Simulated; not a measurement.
# Y3Ge5: a trial structure relaxed

Aim: relax Y3Ge5 from this start, structure listed in a database for this formula (Fdd2, No. 43), and see where it ends.

Computed with an electronic-structure code (DFT PBE, scalar-relativistic, plane waves, PAW, unless a step's input says otherwise).

## Step 1: The system as given

Symmetry: Fdd2, No. 43, orthorhombic system. The conventional cell has a = 5.769 Å, b = 17.369 Å, c = 13.740 Å, α = 90.00°, β = 90.00°, γ = 90.00°. Around Y (site symmetry 2) lie 8 Ge at 2.99 to 3.07 Å. Y (site symmetry 1) has 9 Ge at 2.95 to 3.22 Å as nearest neighbours. Around Ge (site symmetry 1) lie 2 Ge at 2.54 to 2.64 Å. Ge (site symmetry 1) has 3 Ge at 2.54 to 2.64 Å as nearest neighbours. Around Ge (site symmetry 2) lie 2 Ge at 2.56 Å.

Structure file:

```cif
data_structure
_symmetry_space_group_name_H-M 'Fdd2'
_symmetry_Int_Tables_number 43
_cell_length_a 5.7688
_cell_length_b 17.3692
_cell_length_c 13.7398
_cell_angle_alpha 90.000
_cell_angle_beta 90.000
_cell_angle_gamma 90.000
_cell_volume 1376.73
loop_
_atom_site_label
_atom_site_type_symbol
_atom_site_symmetry_multiplicity
_atom_site_Wyckoff_symbol
_atom_site_fract_x
_atom_site_fract_y
_atom_site_fract_z
_atom_site_occupancy
Y1 Y 8 a 0.75000 0.25000 0.25402 1
Y2 Y 16 b 0.01394 0.33288 0.49663 1
Ge1 Ge 16 b 0.81017 0.43542 0.34870 1
Ge2 Ge 16 b 0.75106 0.41265 0.16782 1
Ge3 Ge 8 a 0.00000 0.00000 0.06157 1
```

## Step 2: Quick check of gap, pressure and forces

The input, input.yaml:

```yaml
crystal:
  lattice:
    - [0.0, 8.6845776332, 6.869914395]
    - [2.8844221856, 0.0, 6.869914395]
    - [2.8844221856, 8.6845776332, 0.0]
  atoms:
    - { symbol: "Y", position: [0.754025, 0.754025, 0.745975] }
    - { symbol: "Y", position: [0.504025, 0.504025, 0.495975] }
    - { symbol: "Y", position: [0.8155683, 0.17768493, 0.85019545] }
    - { symbol: "Y", position: [0.17768493, 0.8155683, 0.15655132] }
    - { symbol: "Y", position: [0.09344868, 0.39980455, 0.07231507] }
    - { symbol: "Y", position: [0.39980455, 0.09344868, 0.4344317] }
    - { symbol: Ge, position: [0.97394138, 0.72345716, 0.89689128] }
    - { symbol: Ge, position: [0.72345716, 0.97394138, 0.40571018] }
    - { symbol: Ge, position: [0.84428982, 0.35310872, 0.52654284] }
    - { symbol: Ge, position: [0.35310872, 0.84428982, 0.27605862] }
    - { symbol: Ge, position: [0.82940595, 0.50623874, 0.99589077] }
    - { symbol: Ge, position: [0.50623874, 0.82940595, 0.66846454] }
    - { symbol: Ge, position: [0.06157154, 0.06157154, 0.93842846] }
    - { symbol: Ge, position: [0.31157154, 0.31157154, 0.18842846] }
    - { symbol: Ge, position: [0.25410923, 0.58153546, 0.42059405] }
    - { symbol: Ge, position: [0.58153546, 0.25410923, 0.74376126] }
basis:
  ecutwfc: 420
kpoints:
  mp_grid: { grid: [4, 4, 4] }
hamiltonian:
  xc: pbe
scf:
  occupations: { method: gaussian, width: 0.1 }
  lower_state_search: "off"
output:
  forces: true
  stress: true
  eigenvalues: true
```

Command:

```console
> dft run input.yaml --threads 8 --pin off --max-ram 20480MiB --backend cpu --events-out ev --progress --plain --runs-dir out
```

What it wrote (excerpt; [...] marks lines left out):

```text
Warning: RAYON_NUM_THREADS=8 ignored (pool sized by the plan → 8); use --threads N
[...]
Pseudopotentials: kind: paw
Pseudopotential: Y, paw, valence charge 11, recommended cutoff 420 eV (normal), Y.paw
Pseudopotential: Ge, paw, valence charge 14, recommended cutoff 420 eV (normal), Ge.paw
Functional definition: PBE
[...]
Crystal: 16 atoms, lattice volume = 344.183 Å³
Basis set: ecut = 420 eV, 6763 PW (Γ), exchange–correlation on 150×100×128 points (8 copies of the dense FFT grid, shifted against one another)
Bands: 124, of which v1, the nominal top of the filled ones, is band 103 counted from 1 (102 counted from 0)
Symmetry: 4 space group operations
Space group: Fdd2 (ITA 43), of the structure as read, at distance tolerance 7.0e-5 Å
k-points: 18 of 64 (time reversal used)
[...]
SCF iter   1: F=—  HF=-66053.518002 eV  |F-HF|=—  |Δ(HF+E_count)|=         —  Δρ=2.12e-3  dr2=2.83e-2  ethr=1.77e-3  ⟨swp⟩=5.9  Hψ=9062  notcnv=0  defer=12
[...]
SCF iter   7: F=-66053.512254 eV  HF=-66053.512254 eV  |F-HF|=4.51e-8  |Δ(HF+E_count)|=   6.42e-8  Δρ=3.56e-6  dr2=5.97e-8  ethr=4.85e-11  ⟨swp⟩=7.1  Hψ=9195  notcnv=0
[...]
SCF converged after 7 iterations
Free energy (F): -66053.512254 eV
[...]
E sigma→0 (E₀):  -66053.498933 eV
Entropy (-TS):   -0.026643 eV (-1.665 meV/atom)
Fermi energy:    11.550500 eV
[...]
--- Forces (eV/Å), atoms counted from 1 ---
  atom   1  Y      0.00000000     0.00000000     0.03083237
  atom   2  Y      0.00000000     0.00000000     0.03083237
  atom   3  Y      0.00337931    -0.03242556    -0.00353150
  atom   4  Y     -0.00337931     0.03242556    -0.00353150
  atom   5  Y     -0.00337931    -0.03242556    -0.00353150
  atom   6  Y      0.00337931     0.03242556    -0.00353150
  atom   7  Ge     0.08091352     0.09012798     0.13048814
  atom   8  Ge    -0.08091352    -0.09012798     0.13048814
[...]
--- Stress (GPa, compression-positive) ---
        0.787972       0.000000       0.000000
        0.000000       0.801720       0.000000
        0.000000       0.000000       1.292348
  P = ⅓ Tr σ = 0.9607 GPa (9.607 kbar)
--- Band table (eV; the first three rows and the last of 18) ---
[...]
```

Run time: 15 s. Hardware: 8 threads of Intel Xeon Platinum 8259CL at 2.50GHz (Skylake/Cascade Lake), shared host; peak memory 2 GiB.

Read-out: pressure 1.0 GPa, largest force 0.25 eV/Å, gap on this mesh none (metal). By this gap the next run takes a mesh of 8×8×8.

## Step 3: Relaxing cell and atoms

input.yaml: that of step 2 with these lines changed.

```diff
@@ -25,3 +25,3 @@
 kpoints:
-  mp_grid: { grid: [4, 4, 4] }
+  mp_grid: { grid: [8, 8, 8] }
 hamiltonian:
@@ -30,3 +30,2 @@
   occupations: { method: gaussian, width: 0.1 }
-  lower_state_search: "off"
 output:
@@ -35 +34,6 @@
   eigenvalues: true
+relax:
+  adjacent_minimum: "off"
+  f_tol: 0.01
+  max_steps: 80
+  cell: { stress_tol: 0.05 }
```

Command:

```console
> dft run input.yaml --threads 8 --pin off --max-ram 20480MiB --backend cpu --events-out ev --progress --plain --runs-dir out
```

What it wrote:

```text
Warning: RAYON_NUM_THREADS=8 ignored (pool sized by the plan → 8); use --threads N
Engine: dft, x86_64-unknown-linux-gnu
[... 4 set-up lines as earlier in the session ...]
  parameter kappa = 0.804
  parameter beta = 0.06672455060314922
  exchange = pbe_x(kappa = kappa, mu = beta*pi^2/3)
  correlation = pbe_c(beta = beta)
Crystal: 16 atoms, lattice volume = 344.183 Å³
Basis set: ecut = 420 eV, 6763 PW (Γ), exchange–correlation on 150×100×128 points (8 copies of the dense FFT grid, shifted against one another)
Bands: 124, of which v1, the nominal top of the filled ones, is band 103 counted from 1 (102 counted from 0)
[... 2 set-up lines as earlier in the session ...]
k-points: 95 of 512 (time reversal used)
Non-local potential: Y, projectors of the file, l = 0: 3, l = 1: 2, l = 2: 2, l = 3: 1
Non-local potential: Ge, projectors of the file, l = 0: 2, l = 1: 2, l = 2: 3, l = 3: 1
PAW form: soft (Blöchl's): semilocal exchange-correlation on the pseudo side does not see the compensation charge
PAW one-centre angular grid: Y, 590 points (default); XC on 64 Gauss nodes
PAW one-centre angular grid: Ge, 590 points (default); XC on 64 Gauss nodes
Initial density: superposition of atomic densities (neutral atoms: chi_scale 0, normalization atom), corrected by the library's trained network
Initial wavefunctions: pseudopotential atomic-orbital guess
Functional: x = pbe(κ = 0.804, μ = 0.2195149727645171), c = pbe(β = 0.06672455060314922)
SCF iter   1: F=—  HF=-66053.491814 eV  |F-HF|=—  |Δ(HF+E_count)|=         —  Δρ=2.10e-3  dr2=2.77e-2  ethr=1.77e-3  ⟨swp⟩=6.0  Hψ=47509  notcnv=0  defer=35
preconditioner: auto → Kerker (q_TF=auto, 2.505 Å⁻¹)  [metal: Δε(μ)=0.001 eV  Ē_g=20.404 eV  σ=0.100 eV  W_gap=0.01  n_scr=88 (ndim 8)  ℏωp=27.9 eV  f_vac=0.000  D(μ)=6.72/eV (n_scr^D=40)]
SCF iter   2: F=—  HF=-66053.489249 eV  |F-HF|=—  |Δ(HF+E_count)|=   2.56e-3  Δρ=1.36e-3  dr2=1.32e-2  ethr=1.35e-5  ⟨swp⟩=1.0  Hψ=13617  notcnv=0  defer=90
SCF iter   3: F=—  HF=-66053.487270 eV  |F-HF|=—  |Δ(HF+E_count)|=   1.98e-3  Δρ=3.12e-4  dr2=5.48e-4  ethr=6.39e-6  ⟨swp⟩=2.0  Hψ=13241  notcnv=0  defer=90
SCF iter   4: F=—  HF=-66053.487080 eV  |F-HF|=—  |Δ(HF+E_count)|=   1.90e-4  Δρ=1.70e-4  dr2=1.54e-4  ethr=2.66e-7  ⟨swp⟩=2.0  Hψ=19757  notcnv=0  defer=90
SCF iter   5: F=—  HF=-66053.487071 eV  |F-HF|=—  |Δ(HF+E_count)|=   8.35e-6  Δρ=4.53e-5  dr2=9.36e-6  ethr=7.47e-8  ⟨swp⟩=3.0  Hψ=21070  notcnv=0  defer=90
SCF iter   6: F=—  HF=-66053.487183 eV  |F-HF|=—  |Δ(HF+E_count)|=   1.12e-4  Δρ=1.12e-5  dr2=7.21e-7  ethr=4.54e-9  ⟨swp⟩=2.0  Hψ=12628  notcnv=0  defer=90
SCF iter   7: F=-66053.487183 eV  HF=-66053.487183 eV  |F-HF|=6.46e-8  |Δ(HF+E_count)|=   4.53e-8  Δρ=3.71e-6  dr2=5.94e-8  ethr=4.85e-11  ⟨swp⟩=9.1  Hψ=44729  notcnv=0
SCF 1 converged in 7 iterations: F = -66053.487183 eV  dr2 = 5.94e-8
relax step   1: F+E_penalty+E_count = -66053.48718332 eV  Δ(F+E_penalty+E_count) = +0.000e0 eV  max|allowed force component| = 2.367e-1 eV/Å  Δτ_max = 0.0000 Å  P = +0.957 GPa  Ω = 344.183 Å³  (7 SCF iters, dr2 threshold 1.00e-7 eV, accepted)
[... 13 lines left out ...]
relax step   2: F+E_penalty+E_count = -66053.52022604 eV  Δ(F+E_penalty+E_count) = -3.304e-2 eV  max|allowed force component| = 8.409e-2 eV/Å  Δτ_max = 0.0441 Å  P = -0.195 GPa  Ω = 348.856 Å³  energy of the carried Pulay correction = -5.798e-4 eV  (6 SCF iters, dr2 threshold 1.60e-6 eV, accepted)
[... 11 lines left out ...]
relax step   3: F+E_penalty+E_count = -66053.52647164 eV  Δ(F+E_penalty+E_count) = -6.246e-3 eV  max|allowed force component| = 1.299e-2 eV/Å  Δτ_max = 0.0167 Å  P = +0.015 GPa  Ω = 347.598 Å³  energy of the carried Pulay correction = -4.245e-4 eV  (6 SCF iters, dr2 threshold 4.42e-7 eV, accepted)
[... 11 lines left out ...]
relax step   4: F+E_penalty+E_count = -66053.52667419 eV  Δ(F+E_penalty+E_count) = -2.026e-4 eV  max|allowed force component| = 7.112e-3 eV/Å  Δτ_max = 0.0055 Å  P = -0.009 GPa  Ω = 347.714 Å³  energy of the carried Pulay correction = -4.388e-4 eV  (7 SCF iters, dr2 threshold 1.05e-8 eV, accepted)
[... 10 lines left out ...]
relax step   5: F+E_penalty+E_count = -66053.52710369 eV  Δ(F+E_penalty+E_count) = -4.295e-4 eV  max|allowed force component| = 7.106e-3 eV/Å  Δτ_max = 0.0000 Å  P = -0.010 GPa  Ω = 347.714 Å³  stress off target by 2.64e-2 GPa  SCF on the basis re-selected at this cell (its energy is not comparable with the rows above)  (6 SCF iters)
basis re-selected at this cell: Δ(F+E_penalty+E_count) = -4.295e-4 eV, ΔP = -0.000 GPa vs the last step (what re-selecting the basis moved, of the pressure what is left beyond the Pulay correction that the steps carried, after the strain that the cell walked since its last selection, with what the two solves' SCF thresholds leave and, on support functions, any second-order correction that the steps lacked; it is no measure of the basis error at this ecutwfc). This SCF's stress stands 2.64e-2 GPa from its target on what of the cell is left free (relax.cell.stress_tol is 5.00e-2 GPa) and its largest allowed force component is 7.11e-3 eV/Å (relax.f_tol is 1.00e-2 eV/Å): within both
SCF converged after 6 iterations
Free energy (F): -66053.527104 eV
Harris-Foulkes:  -66053.527104 eV  (|F-HF|=1.46e-11)
Internal energy: -66053.492186 eV  (E = F + TS)
E sigma→0 (E₀):  -66053.509645 eV
Entropy (-TS):   -0.034918 eV (-2.182 meV/atom)
Fermi energy:    11.388820 eV
--- Per-component energies (eV) ---
  E_band       = -1661.335648
  E_kinetic    = 2952.745636
  E_local      = -26347.464852  (includes V_loc(G=0)·N_el)
  E_nonlocal   = 4472.786952
  E_hartree    = 11272.578628
  E_xc         = -1805.677956
  E_vxc        = -1854.065870  (∫ρ·V_xc dr)
  E_paw        = -37140.689032  (= ΣΔE_a)
  E_vpaw       = -3430.498158  (= ΣTr[D̂ρ^β])
  E_aug_tail   = 0.003086  (compensation charges beyond the density's cutoff)
  E_ewald      = -19457.774648
  E_smearing   = -0.034918  (= −TS)
  E_closure    = 0.000000  (closes the sum)
  Σ components = -66053.527104   (vs F -66053.527104, Δ=0.00e0)
--- Forces (eV/Å), atoms counted from 1 ---
  atom   1  Y     -0.00000000     0.00000000    -0.00301187
  atom   2  Y      0.00000000     0.00000000    -0.00301187
  atom   3  Y      0.00346548    -0.00288027     0.00299607
  atom   4  Y     -0.00346548     0.00288027     0.00299607
  atom   5  Y     -0.00346548    -0.00288027     0.00299607
  atom   6  Y      0.00346548     0.00288027     0.00299607
  atom   7  Ge    -0.00113173    -0.00692104    -0.00201629
  atom   8  Ge     0.00113173     0.00692104    -0.00201629
  atom   9  Ge     0.00113173    -0.00692104    -0.00201629
  atom  10  Ge    -0.00113173     0.00692104    -0.00201629
  atom  11  Ge     0.00031898     0.00138473     0.00407946
  atom  12  Ge    -0.00031898    -0.00138473     0.00407946
  atom  13  Ge     0.00000000     0.00000000    -0.00710639
  atom  14  Ge     0.00000000    -0.00000000    -0.00710639
  atom  15  Ge     0.00031898    -0.00138473     0.00407946
  atom  16  Ge    -0.00031898     0.00138473     0.00407946
  max |Σ_I F_I| component: 4.63e-7 eV/Å
--- Stress (GPa, compression-positive) ---
       -0.013942       0.000000       0.000000
        0.000000      -0.026441      -0.000000
        0.000000      -0.000000       0.011254
  P = ⅓ Tr σ = -0.0097 GPa (-0.097 kbar)
--- Band table (eV; the first three rows and the last of 95) ---
  k-point 0: bands = ["-31.1670", "-31.1596", "-31.1596", "-31.1546", "-31.1455", "-31.1435", "-13.0881", "-13.0772", "-13.0670", "-13.0588", "-13.0493", "-13.0434", "-13.0355", "-13.0306", "-12.9989", "-12.9959", "-12.9822", "-12.9754", "-12.9745", "-12.9682", "-12.9601", "-12.9588", "-12.9588", "-12.9563", "-12.9419", "-12.9371", "-12.9226", "-12.9200", "-12.9111", "-12.9107", "-12.9044", "-12.8884", "-12.8765", "-12.8706", "-12.8703", "-12.8672", "-12.8661", "-12.8660", "-12.8599", "-12.8566", "-12.8519", "-12.8516", "-12.8504", "-12.8468", "-12.8465", "-12.8459", "-12.8385", "-12.8344", "-12.8343", "-12.8301", "-12.8094", "-12.8053", "-12.8022", "-12.7980", "-12.7980", "-12.7979", "-11.2840", "-11.2703", "-11.2492", "-11.2468", "-11.2414", "-11.2380", "-11.2271", "-11.2265", "-11.2233", "-11.2023", "-11.1717", "-11.1622", "-11.1614", "-11.1523", "-11.1501", "-11.1009", "-11.1008", "-11.0985", "-0.0203", "1.1698", "1.4602", "2.5871", "2.7207", "2.9820", "3.2185", "3.5959", "4.6435", "5.4564", "7.4651", "7.5132", "7.6312", "7.7840", "7.8763", "9.2379", "9.2423", "9.2752", "9.4696", "9.8559", "9.8563", "9.8845", "9.8943", "9.9293", "9.9717", "10.2613", "10.4979", "10.7172", "10.9978", "11.1207", "11.1783", "12.0879", "12.5880", "12.8956", "13.1980", "13.2630", "13.3261", "13.3956", "13.6235", "13.8301", "14.3067", "14.3399", "14.4267", "14.4662", "14.6985", "14.7774", "14.8914", "14.9680", "15.0293", "15.0430"]
[... 3 lines left out ...]
--- Relaxed structure (4 steps of the walk, 4 accepted, 1 SCFs on fresh bases) ---
  F+E_penalty+E_count = -66053.52710369 eV   max|allowed force component| = 7.106e-3 eV/Å   (the final SCF, on the basis selected at the relaxed cell)
  cell:  # Å, volume = 347.7139 Å³
    - [0.0, 8.710785983786563, 6.893973632223644]
    - [2.8951105035943367, 0.0, 6.893973632223644]
    - [2.8951105035943367, 8.710785983786563, 0.0]
  atoms:
    - { symbol: Y, position: [0.7547641941244024, 0.7547641941244022, 0.7452358058755977] }
    - { symbol: Y, position: [0.5047641941244024, 0.5047641941244022, 0.4952358058755977] }
    - { symbol: Y, position: [0.8133637849879993, 0.18000011604218885, 0.8507934426241344] }
    - { symbol: Y, position: [0.18000011604218907, 0.8133637849879991, 0.15584265634567757] }
    - { symbol: Y, position: [0.09415734365432224, 0.39920655737586574, 0.0699998839578111] }
    - { symbol: Y, position: [0.39920655737586586, 0.09415734365432216, 0.4366362150120009] }
    - { symbol: Ge, position: [0.9738902233485579, 0.7277991900878883, 0.8986551735072271] }
    - { symbol: Ge, position: [0.7277991900878887, 0.9738902233485575, 0.3996554130563271] }
    - { symbol: Ge, position: [0.850344586943673, 0.3513448264927728, 0.5222008099121117] }
    - { symbol: Ge, position: [0.3513448264927729, 0.8503445869436729, 0.27610977665144254] }
    - { symbol: Ge, position: [0.829093845675469, 0.5060855904094906, 0.9965227999615688] }
    - { symbol: Ge, position: [0.506085590409491, 0.8290938456754686, 0.6682977639534718] }
    - { symbol: Ge, position: [0.05689605532400415, 0.05689605532400393, 0.943103944675996] }
    - { symbol: Ge, position: [0.30689605532400405, 0.30689605532400394, 0.193103944675996] }
    - { symbol: Ge, position: [0.25347720003843166, 0.5817022360465282, 0.42090615432453105] }
    - { symbol: Ge, position: [0.5817022360465285, 0.2534772000384314, 0.7439144095905093] }
```

Wall time 6.9 min (8 threads of Intel Xeon Platinum 8259CL at 2.50GHz (Skylake/Cascade Lake), shared host); peak memory 4.1 GiB.

Relaxation path:

```
step  E - E(step 1) (eV/cell)  largest force component (eV/Å)  pressure (GPa)  volume (Å³)
   1                   0.0000                          0.2367            0.96       344.18
   2                  -0.0330                          0.0841           -0.20       348.86
   3                  -0.0393                          0.0130            0.02       347.60
   4                  -0.0395                          0.0071           -0.01       347.71
   5                  -0.0399                          0.0071           -0.01       347.71
```

Step 1 is the start. Step 5 repeats the geometry before it on a plane-wave basis chosen anew for that cell, so its energy need not be comparable with the rows above.

|  | before | after | change |
| --- | --- | --- | --- |
| a (Å) | 11.073 | 11.109 | +0.3 % |
| b (Å) | 7.451 | 7.477 | +0.4 % |
| c (Å) | 9.151 | 9.179 | +0.3 % |
| β (°) | 41.90 | 41.92 | 0.0 % |
| γ (°) | 55.11 | 55.10 | 0.0 % |
| volume (Å³/atom) | 21.51 | 21.73 | +1.0 % |
| shortest distance (Å) | 2.539 | 2.585 | +1.8 % |
| space group (0.01 Å) | Fdd2 | Fdd2 | same |

Forces and stress were held to the start's 4 operations: a distortion of lower symmetry was not tested.

## Step 4: Results

Formation energies count from the elements, computed with the same settings in runs not shown here.

```
                          quantity                                                                        value
               cell (conventional)  a = 5.790 Å, b = 17.422 Å, c = 13.788 Å, α = 90.00°, β = 90.00°, γ = 90.00°
                       space group                                                                Fdd2 (No. 43)
                            volume                                                                21.73 Å³/atom
                   gap on the mesh                                                                 none (metal)
formation energy from the elements                                                               -0.730 eV/atom
```

**Reading.** The space group stayed Fdd2, and from the first guess the volume went from 21.51 to 21.73 Å³/atom. With -0.73 eV/atom it lies under the elements, which doesn't yet make it stable against other compounds of them.
